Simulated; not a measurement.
Relaxed sheet of NiO2:

```xyz
3
Lattice="2.8049 0.0000 0.0000 -1.4024 2.4291 0.0000 0.0000 0.0000 29.8192" Properties=species:S:1:pos:R:3 pbc="T T F"
O     1.4024    2.4164   13.9504
Ni    0.0000    1.6067   14.9096
O     1.4024    0.7970   15.8688
```

Method: DFT PBE+U+D3(BJ), scalar-relativistic, plane waves, PAW. Cutoff 420 eV; k points 12×12×1 on the computed 3-atom cell (Γ-centred); Gaussian smearing, width 0.02 eV; U_eff Ni 6.20 eV on the d shells (Löwdin-orthogonalised atomic orbitals); no spin polarisation. The sheet is isolated along c (Coulomb cut-off).

Atoms relax at each strain; stress is positive in compression. Unstrained: gap 1.88 eV, thickness 1.918 Å.

Problem. Which strain in the plane gives ΔE (meV/cell) = 110.8, σxx (N/m) = -6.03, σyy (N/m) = -6.03?

Solution. Biaxial strain of +4 %. Stress that grows in proportion gives ΔE = ½σεA, with A = 6.81 Å² unstrained and both stresses added, so ε is about +4.3 %; negative stress means stretching. The gap is then 1.53 eV.

Cost: 6 runs of about 5.9 core-minutes in all, on Intel Xeon Platinum 8488C (Sapphire Rapids) (shared hosts).